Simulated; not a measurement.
Input and output for SrC2: DFT, PBEsol, PAW with the program's default frozen-core files, scalar-relativistic. This run: the undistorted cell.

The cell is Materials Project entry mp-2630, used as a structure alone.

Command: `dft run input.yaml --threads 1 --pin off --max-ram 3072MiB --backend cpu --events-out ev --progress --plain --runs-dir out` It took 5.3 s on 1 thread of Arm Neoverse N1, on a shared host, peak memory 0.32 GiB.

```yaml
crystal:
  lattice:
    - [-2.0488908708, 2.0488908708, 3.4066710956]
    - [2.0488908708, -2.0488908708, 3.4066710956]
    - [2.0488908708, 2.0488908708, -3.4066710956]
  atoms:
    - { symbol: Sr, position: [0.0, 0.0, 0.0] }
    - { symbol: C, position: [0.40792644, 0.40792644, 0.0] }
    - { symbol: C, position: [0.59207356, 0.59207356, 0.0] }
kpoints:
  mp_grid: { grid: [8, 8, 8] }
scf:
  occupations: { method: fermi_dirac, width: 0.03 }
hamiltonian:
  xc: pbesol
  pseudopotentials: { kind: paw }
output:
  forces: true
  stress: true
  eigenvalues: true
  populations: true
```

Output:

```
Engine: dft
Pseudopotentials: kind: paw
Pseudopotential: Sr, paw, valence charge 10, recommended cutoff 420 eV (normal), Sr.paw
Pseudopotential: C, paw, valence charge 4, recommended cutoff 420 eV (normal), C.paw
Functional definition: PBEsol
  exchange = pbesol_x
  correlation = pbesol_c
Crystal: 3 atoms, lattice volume = 57.204 Å³
Basis set: ecut = 420 eV, 1143 PW (Γ), exchange–correlation on 60×60×60 points (8 copies of the dense FFT grid, shifted against one another)
Bands: 13, of which v1, the nominal top of the filled ones, is band 9 counted from 1 (8 counted from 0)
Symmetry: 16 space group operations
Space group: I4/mmm (ITA 139), of the structure as read, at distance tolerance 3.9e-5 Å
k-points: 59 of 512
Non-local potential: Sr, projectors of the file, l = 0: 3, l = 1: 2, l = 2: 2
Non-local potential: C, projectors of the file, l = 0: 2, l = 1: 2, l = 2: 1
PAW form: soft (Blöchl's): semilocal exchange-correlation on the pseudo side does not see the compensation charge
PAW frozen core: Sr, regenerated for the run's functional, and the local potential with it (the file was generated under x = pbe(κ = 0.804, μ = 0.2195149727645171), c = pbe(β = 0.06672455060314922))
PAW frozen core: C, regenerated for the run's functional, and the local potential with it (the file was generated under x = pbe(κ = 0.804, μ = 0.2195149727645171), c = pbe(β = 0.06672455060314922))
PAW one-centre angular grid: Sr, 110 points (default); XC on 64 Gauss nodes
PAW one-centre angular grid: C, 110 points (default); XC on 64 Gauss nodes
Initial density: superposition of atomic densities (neutral atoms: chi_scale 0, normalization atom), corrected by the library's trained network
Initial wavefunctions: pseudopotential atomic-orbital guess
Functional: x = pbesol(κ = 0.804, μ = 0.12345679012345678), c = pbesol(β = 0.046)
SCF iter   1: F=—  HF=-3985.303652 eV  |F-HF|=—  |Δ(HF+E_count)|=         —  Δρ=5.04e-3  dr2=1.81e-2  ethr=1.77e-3  ⟨swp⟩=7.6  Hψ=5597  notcnv=0
preconditioner: auto → none  [insulator: Δε(μ)=1.462 eV  Ē_g=13.710 eV  σ=0.030 eV  W_gap=1.00  n_scr=14 (ndim 8)  ℏωp=19.6 eV  f_vac=0.000  D(μ)=0.00/eV (n_scr^D=0)  ε∞_Penn≈3.1]
SCF iter   2: F=—  HF=-3985.299691 eV  |F-HF|=—  |Δ(HF+E_count)|=   3.96e-3  Δρ=1.44e-3  dr2=1.13e-3  ethr=1.01e-4  ⟨swp⟩=2.1  Hψ=1724  notcnv=0
SCF iter   3: F=—  HF=-3985.299902 eV  |F-HF|=—  |Δ(HF+E_count)|=   2.11e-4  Δρ=3.42e-4  dr2=2.75e-5  ethr=6.26e-6  ⟨swp⟩=2.0  Hψ=1002  notcnv=0
SCF iter   4: F=—  HF=-3985.299948 eV  |F-HF|=—  |Δ(HF+E_count)|=   4.56e-5  Δρ=8.44e-5  dr2=6.40e-6  ethr=1.53e-7  ⟨swp⟩=2.1  Hψ=1269  notcnv=0
iter 5 did not close the SCF: its close was put off for the readings that it lacked (scf_convergence_deferred on its scf_iter line)
SCF iter   5: F=-3985.299946 eV  HF=-3985.299946 eV  |F-HF|=3.73e-8  |Δ(HF+E_count)|=   1.41e-6  Δρ=1.09e-5  dr2=3.33e-8  ethr=3.55e-8  ⟨swp⟩=2.5  Hψ=1163  notcnv=0
SCF iter   6: F=-3985.299946 eV  HF=-3985.299946 eV  |F-HF|=1.48e-9  |Δ(HF+E_count)|=   5.07e-8  Δρ=2.55e-6  dr2=3.52e-9  ethr=1.85e-10  ⟨swp⟩=3.9  Hψ=3765  notcnv=0
SCF 1 converged in 6 iterations: F = -3985.299946 eV  dr2 = 3.52e-9
  greatest PAW one-centre occupation: 0.987 electrons in one spin orbital (limit 2), on the Sr atom at site 0 (counted from 0), in its partial waves of l = 0
SCF converged after 6 iterations
Free energy (F): -3985.299946 eV
Harris-Foulkes:  -3985.299946 eV  (|F-HF|=1.48e-9)
Internal energy: -3985.299946 eV  (E = F + TS)
E sigma→0 (E₀):  -3985.299946 eV
Fermi energy:    5.435730 eV
--- Per-component energies (eV) ---
  E_band       = -112.638689
  E_kinetic    = 416.771140
  E_local      = -905.993483  (includes V_loc(G=0)·N_el)
  E_nonlocal   = 259.849774
  E_hartree    = 224.032997
  E_xc         = -264.871209
  E_vxc        = -277.112292  (∫ρ·V_xc dr)
  E_paw        = -2834.394551  (= ΣΔE_a)
  E_vpaw       = -54.220557  (= ΣTr[D̂ρ^β])
  E_aug_tail   = 0.000013  (compensation charges beyond the density's cutoff)
  E_ewald      = -880.871176
  E_core_change = 0.176548  (= ΣΔE_core)
  E_smearing   = -0.000000  (= −TS)
  E_closure    = 0.000000  (closes the sum)
  Σ components = -3985.299946   (vs F -3985.299946, Δ=0.00e0)
--- Forces (eV/Å), atoms counted from 1 ---
  atom   1  Sr    -0.00000000     0.00000000    -0.00000000
  atom   2  C      0.00000000     0.00000000    -0.54539195
  atom   3  C     -0.00000000     0.00000000     0.54539195
  max |Σ_I F_I| component: 9.71e-17 eV/Å
--- Stress (GPa, compression-positive) ---
       -1.511152       0.000000       0.000000
        0.000000      -1.511152      -0.000000
       -0.000000       0.000000      -0.391632
  P = ⅓ Tr σ = -1.1380 GPa (-11.380 kbar)
--- Band table (eV; the first three rows and the last of 59) ---
  k-point 0: bands = ["-28.4735", "-10.4781", "-10.4781", "-10.3767", "-7.7568", "2.3163", "2.4473", "3.7512", "3.7512", "8.1167", "8.1167", "9.1474", "9.9416"]
  k-point 1: bands = ["-28.4696", "-10.5656", "-10.5008", "-10.3858", "-7.6195", "2.2017", "2.3628", "3.5301", "3.6601", "7.7154", "8.6920", "9.6969", "10.4265"]
  k-point 2: bands = ["-28.4604", "-10.6922", "-10.5554", "-10.4083", "-7.4550", "2.0077", "2.2037", "3.5139", "3.5293", "6.9720", "10.1190", "11.0808", "11.1113"]
  k-point 58: bands = ["-28.4608", "-10.5952", "-10.5277", "-10.5277", "-7.6133", "0.9804", "3.3873", "3.3873", "4.6232", "7.9137", "10.5213", "11.5135", "11.5135"]
--- Löwdin populations: 3 sites ---
  site symbol       q [e]
     0     Sr      8.3986
     1      C      4.6940
     2      C      4.6940
  spilling = 0.011858 (of n_electrons = 18.000000)
```

populations.tsv:

```
# site	symbol	l	j	q
# orbitals = lowdin
# n_electrons = 18.000000
# spilling = 0.011858
0	Sr	0_4S	-	1.975819
0	Sr	0_5S	-	0.435631
0	Sr	1_4P	-	5.987180
1	C	0_2S	-	1.378616
1	C	1_2P	-	3.315350
2	C	0_2S	-	1.378616
2	C	1_2P	-	3.315350
```

Next run (one bond, the shortest of the undistorted cell, set to 1.317 Å), as changes to the input before:

```diff
-    - { symbol: C, position: [0.40792644, 0.40792644, 0.0] }
-    - { symbol: C, position: [0.59207356, 0.59207356, 0.0] }
+    - { symbol: C, position: [0.403322762, 0.403322762, 0.0] }
+    - { symbol: C, position: [0.596677238, 0.596677238, 0.0] }
 kpoints:
```

Results part of the output:

```
SCF 1 converged in 6 iterations: F = -3985.196330 eV  dr2 = 3.37e-9
  greatest PAW one-centre occupation: 0.987 electrons in one spin orbital (limit 2), on the Sr atom at site 0 (counted from 0), in its partial waves of l = 0
SCF converged after 6 iterations
Free energy (F): -3985.196330 eV
Harris-Foulkes:  -3985.196330 eV  (|F-HF|=1.38e-9)
Internal energy: -3985.196330 eV  (E = F + TS)
E sigma→0 (E₀):  -3985.196330 eV
Fermi energy:    5.364410 eV
--- Per-component energies (eV) ---
  E_band       = -110.995864
  E_kinetic    = 413.525855
  E_local      = -890.390919  (includes V_loc(G=0)·N_el)
  E_nonlocal   = 258.969985
  E_hartree    = 218.371441
  E_xc         = -264.173246
  E_vxc        = -276.219927  (∫ρ·V_xc dr)
  E_paw        = -2833.913152  (= ΣΔE_a)
  E_vpaw       = -53.624725  (= ΣTr[D̂ρ^β])
  E_aug_tail   = 0.000012  (compensation charges beyond the density's cutoff)
  E_ewald      = -887.762855
  E_core_change = 0.176548  (= ΣΔE_core)
  E_smearing   = -0.000000  (= −TS)
  E_closure    = -0.000000  (closes the sum)
  Σ components = -3985.196330   (vs F -3985.196330, Δ=0.00e0)
--- Forces (eV/Å), atoms counted from 1 ---
  atom   1  Sr     0.00000000     0.00000000    -0.00000000
  atom   2  C      0.00000000     0.00000000     3.58535288
  atom   3  C      0.00000000    -0.00000000    -3.58535288
  max |Σ_I F_I| component: 4.44e-16 eV/Å
--- Stress (GPa, compression-positive) ---
       -1.214744       0.000000       0.000000
        0.000000      -1.214744      -0.000000
        0.000000       0.000000     -14.127991
  P = ⅓ Tr σ = -5.5192 GPa (-55.192 kbar)
--- Band table (eV; the first three rows and the last of 59) ---
  k-point 0: bands = ["-28.3938", "-10.4010", "-10.4010", "-10.3109", "-7.4274", "2.0758", "2.4841", "4.0024", "4.0024", "7.8657", "7.8657", "9.1991", "9.9083"]
  k-point 1: bands = ["-28.3899", "-10.4842", "-10.4237", "-10.3206", "-7.2891", "1.9628", "2.4344", "3.7051", "3.9060", "7.4848", "8.4217", "9.7553", "10.4208"]
  k-point 2: bands = ["-28.3806", "-10.6084", "-10.4783", "-10.3444", "-7.1168", "1.7698", "2.3232", "3.6023", "3.7531", "6.7684", "9.7670", "11.1285", "11.1489"]
  k-point 58: bands = ["-28.3808", "-10.5390", "-10.4518", "-10.4518", "-7.2560", "0.7600", "3.5894", "3.5894", "4.6523", "7.9471", "10.5214", "11.0871", "11.0871"]
--- Löwdin populations: 3 sites ---
  site symbol       q [e]
     0     Sr      8.3921
     1      C      4.6991
     2      C      4.6991
  spilling = 0.011650 (of n_electrons = 18.000000)
```

Next run (one bond, the shortest of the undistorted cell, set to 1.192 Å), as changes to the input before:

```diff
-    - { symbol: C, position: [0.403322762, 0.403322762, 0.0] }
-    - { symbol: C, position: [0.596677238, 0.596677238, 0.0] }
+    - { symbol: C, position: [0.412530118, 0.412530118, 0.0] }
+    - { symbol: C, position: [0.587469882, 0.587469882, 0.0] }
 kpoints:
```

Results part of the output:

```
SCF 1 converged in 7 iterations: F = -3985.089375 eV  dr2 = 8.45e-10
  greatest PAW one-centre occupation: 0.987 electrons in one spin orbital (limit 2), on the Sr atom at site 0 (counted from 0), in its partial waves of l = 0
SCF converged after 7 iterations
Free energy (F): -3985.089375 eV
Harris-Foulkes:  -3985.089375 eV  (|F-HF|=5.03e-10)
Internal energy: -3985.089375 eV  (E = F + TS)
E sigma→0 (E₀):  -3985.089375 eV
Fermi energy:    5.501347 eV
--- Per-component energies (eV) ---
  E_band       = -114.372133
  E_kinetic    = 420.516328
  E_local      = -923.698936  (includes V_loc(G=0)·N_el)
  E_nonlocal   = 261.111464
  E_hartree    = 230.370350
  E_xc         = -265.643677
  E_vxc        = -278.095152  (∫ρ·V_xc dr)
  E_paw        = -2834.984641  (= ΣΔE_a)
  E_vpaw       = -54.946750  (= ΣTr[D̂ρ^β])
  E_aug_tail   = 0.000014  (compensation charges beyond the density's cutoff)
  E_ewald      = -872.936824
  E_core_change = 0.176548  (= ΣΔE_core)
  E_smearing   = -0.000000  (= −TS)
  E_closure    = -0.000000  (closes the sum)
  Σ components = -3985.089375   (vs F -3985.089375, Δ=0.00e0)
--- Forces (eV/Å), atoms counted from 1 ---
  atom   1  Sr    -0.00000000     0.00000000     0.00000000
  atom   2  C      0.00000000    -0.00000000    -6.52493201
  atom   3  C      0.00000000    -0.00000000     6.52493201
  max |Σ_I F_I| component: 2.66e-15 eV/Å
--- Stress (GPa, compression-positive) ---
       -1.878663      -0.000000       0.000000
       -0.000000      -1.878663       0.000000
        0.000000       0.000000      18.204388
  P = ⅓ Tr σ = 4.8157 GPa (48.157 kbar)
--- Band table (eV; the first three rows and the last of 59) ---
  k-point 0: bands = ["-28.5577", "-10.5596", "-10.5596", "-10.4483", "-8.0745", "2.4140", "2.5648", "3.4765", "3.4765", "8.3573", "8.3573", "9.0950", "9.9797"]
  k-point 1: bands = ["-28.5539", "-10.6514", "-10.5822", "-10.4569", "-7.9374", "2.2761", "2.4482", "3.3505", "3.3914", "7.9353", "8.9513", "9.6362", "10.4361"]
  k-point 2: bands = ["-28.5448", "-10.7807", "-10.6367", "-10.4782", "-7.7795", "2.0597", "2.2528", "3.2529", "3.4610", "7.1653", "10.4615", "11.0073", "11.0970"]
  k-point 58: bands = ["-28.5454", "-10.6579", "-10.6080", "-10.6080", "-7.9539", "1.2062", "3.1581", "3.1581", "4.5829", "7.8786", "10.5396", "11.8947", "11.9219"]
--- Löwdin populations: 3 sites ---
  site symbol       q [e]
     0     Sr      8.4052
     1      C      4.6882
     2      C      4.6882
  spilling = 0.012132 (of n_electrons = 18.000000)
```

Next run (one bond, the shortest of the undistorted cell, set to 1.004 Å), as changes to the input before:

```diff
-    - { symbol: C, position: [0.412530118, 0.412530118, 0.0] }
-    - { symbol: C, position: [0.587469882, 0.587469882, 0.0] }
+    - { symbol: C, position: [0.426341152, 0.426341152, 0.0] }
+    - { symbol: C, position: [0.573658848, 0.573658848, 0.0] }
 kpoints:
```

Results part of the output:

```
SCF 1 converged in 6 iterations: F = -3980.953626 eV  dr2 = 1.13e-8
  greatest PAW one-centre occupation: 0.987 electrons in one spin orbital (limit 2), on the Sr atom at site 0 (counted from 0), in its partial waves of l = 0
SCF converged after 6 iterations
Free energy (F): -3980.953626 eV
Harris-Foulkes:  -3980.953626 eV  (|F-HF|=1.13e-8)
Internal energy: -3980.953626 eV  (E = F + TS)
E sigma→0 (E₀):  -3980.953626 eV
Fermi energy:    5.678605 eV
--- Per-component energies (eV) ---
  E_band       = -119.783296
  E_kinetic    = 434.854041
  E_local      = -991.170427  (includes V_loc(G=0)·N_el)
  E_nonlocal   = 268.612001
  E_hartree    = 253.878502
  E_xc         = -268.285466
  E_vxc        = -281.411107  (∫ρ·V_xc dr)
  E_paw        = -2837.825160  (= ΣΔE_a)
  E_vpaw       = -58.423685  (= ΣTr[D̂ρ^β])
  E_aug_tail   = 0.000018  (compensation charges beyond the density's cutoff)
  E_ewald      = -841.193684
  E_core_change = 0.176548  (= ΣΔE_core)
  E_smearing   = -0.000000  (= −TS)
  E_closure    = -0.000000  (closes the sum)
  Σ components = -3980.953626   (vs F -3980.953626, Δ=0.00e0)
--- Forces (eV/Å), atoms counted from 1 ---
  atom   1  Sr    -0.00000000     0.00000000    -0.00000000
  atom   2  C     -0.00000000     0.00000000   -43.52019030
  atom   3  C     -0.00000000     0.00000000    43.52019030
  max |Σ_I F_I| component: 9.71e-17 eV/Å
--- Stress (GPa, compression-positive) ---
       -3.334783       0.000000       0.000000
        0.000000      -3.334783      -0.000000
       -0.000000      -0.000000     115.760531
  P = ⅓ Tr σ = 36.3637 GPa (363.637 kbar)
--- Band table (eV; the first three rows and the last of 59) ---
  k-point 0: bands = ["-28.8380", "-10.8319", "-10.8319", "-10.6939", "-8.7449", "2.3800", "2.4646", "2.4646", "3.3529", "8.9314", "8.9613", "8.9613", "10.1133"]
  k-point 1: bands = ["-28.8343", "-10.9299", "-10.8543", "-10.7014", "-8.6109", "1.7977", "2.4001", "2.9070", "3.2275", "8.4840", "9.4401", "9.5924", "10.4797"]
  k-point 2: bands = ["-28.8254", "-11.0615", "-10.9082", "-10.7198", "-8.4676", "1.4238", "2.2910", "3.0251", "3.3367", "7.6480", "10.7532", "11.0646", "11.2114"]
  k-point 58: bands = ["-28.8264", "-10.8809", "-10.8770", "-10.8770", "-8.6662", "1.9064", "2.2624", "2.2624", "4.4700", "7.7598", "10.6948", "11.6887", "12.4287"]
--- Löwdin populations: 3 sites ---
  site symbol       q [e]
     0     Sr      8.4248
     1      C      4.6672
     2      C      4.6672
  spilling = 0.013379 (of n_electrons = 18.000000)
```

Next run (one bond, the shortest of the undistorted cell, set to 0.778 Å), as changes to the input before:

```diff
-    - { symbol: C, position: [0.426341152, 0.426341152, 0.0] }
-    - { symbol: C, position: [0.573658848, 0.573658848, 0.0] }
+    - { symbol: C, position: [0.4429143928, 0.4429143928, 0.0] }
+    - { symbol: C, position: [0.5570856072, 0.5570856072, 0.0] }
 kpoints:
```

Results part of the output:

```
SCF 1 converged in 9 iterations: F = -3959.085236 eV  dr2 = 8.95e-9
  greatest PAW one-centre occupation: 0.987 electrons in one spin orbital (limit 2), on the Sr atom at site 0 (counted from 0), in its partial waves of l = 0
SCF converged after 9 iterations
Free energy (F): -3959.085236 eV
Harris-Foulkes:  -3959.085236 eV  (|F-HF|=1.31e-8)
Internal energy: -3959.085236 eV  (E = F + TS)
E sigma→0 (E₀):  -3959.085236 eV
Fermi energy:    6.132055 eV
--- Per-component energies (eV) ---
  E_band       = -125.240593
  E_kinetic    = 456.542855
  E_local      = -1102.777265  (includes V_loc(G=0)·N_el)
  E_nonlocal   = 290.592149
  E_hartree    = 291.270534
  E_xc         = -271.405021
  E_vxc        = -285.151023  (∫ρ·V_xc dr)
  E_paw        = -2844.782456  (= ΣΔE_a)
  E_vpaw       = -66.988440  (= ΣTr[D̂ρ^β])
  E_aug_tail   = 0.000029  (compensation charges beyond the density's cutoff)
  E_ewald      = -778.702609
  E_core_change = 0.176548  (= ΣΔE_core)
  E_smearing   = -0.000000  (= −TS)
  E_closure    = -0.000000  (closes the sum)
  Σ components = -3959.085236   (vs F -3959.085236, Δ=0.00e0)
--- Forces (eV/Å), atoms counted from 1 ---
  atom   1  Sr     0.00000000     0.00000000     0.00000000
  atom   2  C      0.00000000    -0.00000000  -173.52509431
  atom   3  C      0.00000000    -0.00000000   173.52509431
  max |Σ_I F_I| component: 5.68e-14 eV/Å
--- Stress (GPa, compression-positive) ---
       -4.759901       0.000000       0.000000
        0.000000      -4.759901       0.000000
        0.000000      -0.000000     369.617403
  P = ⅓ Tr σ = 120.0325 GPa (1200.325 kbar)
--- Band table (eV; the first three rows and the last of 59) ---
  k-point 0: bands = ["-29.2093", "-11.2062", "-11.2062", "-11.0106", "-7.9598", "0.4698", "0.4698", "2.9215", "4.2017", "8.7090", "9.3555", "9.3555", "10.2702"]
  k-point 1: bands = ["-29.2057", "-11.2719", "-11.2283", "-11.0170", "-7.8505", "0.1694", "0.4349", "3.2297", "4.0648", "8.8418", "9.1606", "9.9769", "10.5244"]
  k-point 2: bands = ["-29.1972", "-11.3783", "-11.2816", "-11.0329", "-7.7194", "-0.1449", "0.3732", "3.8193", "3.8544", "7.9666", "10.3597", "11.0007", "11.3837"]
  k-point 58: bands = ["-29.1985", "-11.2483", "-11.2483", "-11.1780", "-7.8775", "0.3764", "0.3764", "2.6522", "5.0375", "7.5746", "11.0109", "11.4304", "12.2894"]
--- Löwdin populations: 3 sites ---
  site symbol       q [e]
     0     Sr      8.4733
     1      C      4.6160
     2      C      4.6160
  spilling = 0.016367 (of n_electrons = 18.000000)
```

Next run (one bond, the shortest of the undistorted cell, set to 0.778 Å, source dft), as changes to the input before:

```diff
   xc: pbesol
-  pseudopotentials: { kind: paw }
+  pseudopotentials: { kind: paw, source: dft }
 output:
   eigenvalues: true
-  populations: true
```

Command: `dft run input.yaml --threads 1 --pin off --max-ram 3072MiB --backend cpu --events-out ev --progress --plain --runs-dir out` It took 12 s on 1 thread of Arm Neoverse N1, with other jobs on the host, peak memory 0.4 GiB.

Results part of the output:

```
SCF 1 converged in 8 iterations: F = -3959.012685 eV  dr2 = 1.77e-8
  greatest PAW one-centre occupation: 0.900 electrons in one spin orbital (limit 2), on the Sr atom at site 0 (counted from 0), in its partial waves of l = 0
SCF converged after 8 iterations
Free energy (F): -3959.012685 eV
Harris-Foulkes:  -3959.012685 eV  (|F-HF|=6.92e-9)
Internal energy: -3959.012685 eV  (E = F + TS)
E sigma→0 (E₀):  -3959.012685 eV
Fermi energy:    6.069371 eV
--- Per-component energies (eV) ---
  E_band       = -123.299011
  E_kinetic    = 528.606573
  E_local      = -1118.365127  (includes V_loc(G=0)·N_el)
  E_nonlocal   = 233.761624
  E_hartree    = 285.659785
  E_xc         = -314.401356
  E_vxc        = -328.265779  (∫ρ·V_xc dr)
  E_paw        = -2795.747974  (= ΣΔE_a)
  E_vpaw       = -10.355120  (= ΣTr[D̂ρ^β])
  E_aug_tail   = -0.000028  (compensation charges beyond the density's cutoff)
  E_ewald      = -778.702609
  E_core_change = 0.176427  (= ΣΔE_core)
  E_smearing   = -0.000000  (= −TS)
  E_closure    = -0.000000  (closes the sum)
  Σ components = -3959.012685   (vs F -3959.012685, Δ=0.00e0)
--- Forces (eV/Å), atoms counted from 1 ---
  atom   1  Sr     0.00000000     0.00000000    -0.00000000
  atom   2  C      0.00000000     0.00000000  -181.68851591
  atom   3  C      0.00000000    -0.00000000   181.68851591
  max |Σ_I F_I| component: 4.16e-17 eV/Å
--- Stress (GPa, compression-positive) ---
       -5.498449       0.000000       0.000000
        0.000000      -5.498449       0.000000
        0.000000       0.000000     387.057869
  P = ⅓ Tr σ = 125.3537 GPa (1253.537 kbar)
--- Band table (eV; the first three rows and the last of 59) ---
  k-point 0: bands = ["-29.1833", "-11.1769", "-11.1769", "-10.9778", "-7.5377", "0.6057", "0.6057", "2.9073", "4.5968", "8.7570", "9.4086", "9.4086", "10.3194"]
  k-point 1: bands = ["-29.1797", "-11.2381", "-11.1989", "-10.9842", "-7.4280", "0.3017", "0.5697", "3.1929", "4.4432", "8.8954", "9.2093", "10.0493", "10.5681"]
  k-point 2: bands = ["-29.1712", "-11.3408", "-11.2520", "-11.0000", "-7.2917", "-0.0180", "0.5063", "3.7324", "4.2146", "8.0207", "10.4089", "11.0155", "11.4684"]
  k-point 58: bands = ["-29.1725", "-11.2188", "-11.2188", "-11.1441", "-7.4442", "0.5106", "0.5106", "2.9250", "4.8608", "7.6243", "11.0038", "11.4683", "12.3280"]
```

The PAW files were made under PBE.
